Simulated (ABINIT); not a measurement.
# Ti2C (R-3m) in ABINIT: equation of state

How stiff is Ti2C in PBE, and what volume does it want? The cell is scaled to several volumes.

All numbers are computed with ABINIT 10.8.3 (patched build); they aren't measurements. Logs are shortened: lines on timing, memory, paths and dates and some standing lists are left out, and cuts for length are marked. The log counts tension as positive stress, the text compression.

### 1 The structure

The structure is trigonal, space group R-3m (No. 166). Conventional cell: a = 3.081 Å, b = 3.081 Å, c = 14.441 Å, α = 90.00°, β = 90.00°, γ = 120.00°. Ti (site symmetry 3m) has 3 C at 2.11 Å as nearest neighbours. C (site symmetry -3m) has 6 Ti at 2.11 Å as nearest neighbours.

The cell comes from a database or a generator and needn't be the stable form of this composition.

### 2 Equation of state, PBE

File run.abi:

```
# Datasets: one volume each
ndtset 7
getwfk -1
scalecart1 3*0.9795861087
scalecart2 3*0.9864848297
scalecart3 3*0.9932883884
scalecart4 3*1.0000000000
scalecart5 3*1.0066227096
scalecart6 3*1.0131594038
scalecart7 3*1.0196128224

# Pseudopotentials
pp_dirpath "./"
pseudos "Ti.GGA_PBE-JTH.xml, C.GGA_PBE-JTH.xml"

# Structure
acell 5.131995847 5.131995847 5.131995847 Angstrom
rprim
     0.3002142299     0.1733287664     0.9379917670
    -0.3002142299     0.1733287664     0.9379917670
     0.0000000000    -0.3466575329     0.9379917670
ntypat 2
znucl 22 6
natom 3
typat 1 1 2
xred
     0.7545021700     0.7545021700     0.7545021700
     0.2454978300     0.2454978300     0.2454978300
     0.5000000000     0.5000000000     0.5000000000

# Plane-wave basis
ecut 19.0
pawecutdg 38.0

# k points
kptopt 1
ngkpt 10 10 10
nshiftk 1
shiftk 0.0 0.0 0.0

# Exchange and correlation
ixc 11

# Bands and occupations
nband 18
occopt 3
tsmear 0.00183747

# SCF cycle
nstep 100
tolvrs 1.0e-9

# Output
iomode 3
prtwf 1
prtden 0
prteig 0
prtebands 0
enunit 1
```

Potentials or basis: JTH PAW PBE v2.0.

Run with:

```console
> abinit run.abi > log 2>&1
```

run.abo:

```text
.Version 10.8.3 of ABINIT
 DATASET    1 : space group R-3 m (#166); Bravais hR (rhombohedral)
================================================================================
 Values of the parameters that define the memory need for DATASET  1.
     intxc =       0    ionmov =       0      iscf =      17    lmnmax =      18
     lnmax =       6     mgfft =      40  mpssoang =       3    mqgrid =    3001
     natom =       3  nloc_mem =       2    nspden =       1   nspinor =       1
    nsppol =       1      nsym =      12    n1xccc =       1    ntypat =       2
    occopt =       3   xclevel =       2
       mpw =        1011          nfft =       64000          nkpt =         116
 PAW method is used; the additional fine FFT grid is defined by:
   mgfftf=        54    nfftf =    157464
================================================================================
================================================================================
[... 71 lines left out ...]
 DATASET    7 : space group R-3 m (#166); Bravais hR (rhombohedral)
================================================================================
 Values of the parameters that define the memory need for DATASET  7.
     intxc =       0    ionmov =       0      iscf =      17    lmnmax =      18
     lnmax =       6     mgfft =      40  mpssoang =       3    mqgrid =    3001
     natom =       3  nloc_mem =       2    nspden =       1   nspinor =       1
    nsppol =       1      nsym =      12    n1xccc =       1    ntypat =       2
    occopt =       3   xclevel =       2
       mpw =        1132          nfft =       64000          nkpt =         116
 PAW method is used; the additional fine FFT grid is defined by:
   mgfftf=        60    nfftf =    216000
================================================================================
================================================================================

--------------------------------------------------------------------------------
------------- Echo of variables that govern the present computation ------------
--------------------------------------------------------------------------------
 -outvars: echo values of preprocessed input variables --------
            acell      9.6980666301E+00  9.6980666301E+00  9.6980666301E+00 Bohr
              amu      4.78800000E+01  1.20110000E+01
             ecut      1.90000000E+01 Hartree
           enunit           1
           getwfk          -1
                       outvar_i_n : Printing only first  50 k-points.
              ixc          11
           jdtset        1    2    3    4    5    6    7
                       outvar_i_n : Printing only first  50 k-points.
         kptrlatt       10    0    0      0   10    0      0    0   10
          kptrlen1     5.70412522E+01
          kptrlen2     5.74429644E+01
          kptrlen3     5.78391353E+01
          kptrlen4     5.82299521E+01
[... 166 lines left out ...]

[... 755 lines left out ...]
 getcut: wavevector=  0.0000  0.0000  0.0000  ngfft=  60  60  60
         ecut(hartree)=     38.000   => boxcut(ratio)=   2.21570

 getcut : COMMENT -
  Note that boxcut > 2.2 ; recall that boxcut=Gcut(box)/Gcut(sphere) = 2
  is sufficient for exact treatment of convolution.
  Such a large boxcut is a waste : you could raise ecut
  e.g. ecut=   46.638604 Hartrees makes boxcut=2

--------------------------------------------------------------------------------

-inwffil : will read wavefunctions from disk file runo_DS4_WFK.nc

================================================================================
[... 182 lines left out ...]
 getcut: wavevector=  0.0000  0.0000  0.0000  ngfft=  60  60  60
         ecut(hartree)=     38.000   => boxcut(ratio)=   2.20140

 getcut : COMMENT -
  Note that boxcut > 2.2 ; recall that boxcut=Gcut(box)/Gcut(sphere) = 2
  is sufficient for exact treatment of convolution.
  Such a large boxcut is a waste : you could raise ecut
  e.g. ecut=   46.038740 Hartrees makes boxcut=2

--------------------------------------------------------------------------------

-inwffil : will read wavefunctions from disk file runo_DS5_WFK.nc

================================================================================
[... 335 lines left out ...]
-Cartesian components of stress tensor (GPa)         [Pressure= -8.7587E+00 GPa]
- sigma(1 1)=  9.00468801E+00  sigma(3 2)=  2.05364802E-08
- sigma(2 2)=  9.00468811E+00  sigma(3 1)=  0.00000000E+00
- sigma(3 3)=  8.26673361E+00  sigma(2 1)=  0.00000000E+00

== END DATASET(S) ==============================================================
================================================================================

 -outvars: echo values of variables after computation  --------
            acell      9.6980666301E+00  9.6980666301E+00  9.6980666301E+00 Bohr
           etotal1    -1.2311462835E+02
           etotal2    -1.2311676701E+02
           etotal3    -1.2311807030E+02
           etotal4    -1.2311862232E+02
           etotal5    -1.2311849635E+02
           etotal6    -1.2311774460E+02
           etotal7    -1.2311643239E+02
            fcart1     1.3583803478E-18  7.9229364558E-19 -1.5223964927E-02
                       2.6357888066E-19  3.6418867174E-19  1.5223964927E-02
                      -1.6219592285E-18 -1.1564823173E-18 -5.7824115866E-19
            fcart2    -1.1758702360E-18 -2.5327428526E-18 -1.0098720412E-02
                       2.3323525534E-18  1.3762605353E-18  1.0098720412E-02
                      -1.1564823173E-18  1.1564823173E-18 -0.0000000000E+00
            fcart3     7.8769869432E-19 -1.6973164668E-18 -5.3594579244E-03
                      -7.8769869432E-19  1.6973164668E-18  5.3594579244E-03
                      -0.0000000000E+00 -0.0000000000E+00 -0.0000000000E+00
            fcart4     7.6916698999E-20  9.3087964377E-20 -9.9112971858E-04
[... 52 lines left out ...]
           xangst3    -2.0497307846E-17 -3.8461134580E-10  1.0822869683E+01
                      -2.1978648608E-17 -1.2514377583E-10  3.5215154141E+00
                       0.0000000000E+00 -2.5487752659E-10  7.1721925488E+00
           xangst4     6.1664914767E-17 -3.8720998083E-10  1.0895999399E+01
                       1.3073065019E-17 -1.2598937503E-10  3.5453101589E+00
                       0.0000000000E+00 -2.5659965792E-10  7.2206547791E+00
           xangst5     1.0553560376E-16 -3.8977487382E-10  1.0968160439E+01
                       2.7669641653E-17 -1.2682391791E-10  3.5687897185E+00
                       0.0000000000E+00 -2.5829935292E-10  7.2684750789E+00
           xangst6     1.0128767353E-16 -3.9230532386E-10  1.1039384255E+01
                      -1.1687656524E-17 -1.2764733614E-10  3.5919643269E+00
                       3.0849544675E-17 -2.5997649753E-10  7.3156742911E+00
           xangst7    -1.0005034827E-16 -3.9480403782E-10  1.1109700700E+01
                      -2.3017913546E-18 -1.2846027529E-10  3.6148436974E+00
                       0.0000000000E+00 -2.6163221951E-10  7.3622721989E+00
             xred      7.5450217000E-01  7.5450217000E-01  7.5450217000E-01
                       2.4549783000E-01  2.4549783000E-01  2.4549783000E-01
                       5.0000000000E-01  5.0000000000E-01  5.0000000000E-01
 Calculation completed.
```

Run time: 15 min. Hardware: 1 thread of Arm Neoverse V1, shared host; peak memory 0.27 GiB.

What came out:

```
Equilibrium volume                        : 13.27 Å³/atom
Bulk modulus at fixed shape and positions : 184 GPa
Pressure derivative of the bulk modulus   : 3.9
```

Energy against volume, from the lowest point:
```tsv
volume (Å³/atom)	energy (meV/atom)
12.403	36.23
12.667	16.83
12.931	5.01
13.194	0.00
13.458	1.14
13.722	7.96
13.986	19.86
```

Caveat: pressures at fixed basis lie under the slope of the energies; the cell was scaled at fixed shape and fractional positions, which overstates the stiffness of a crystal with free parameters, most of all of layers and chains.
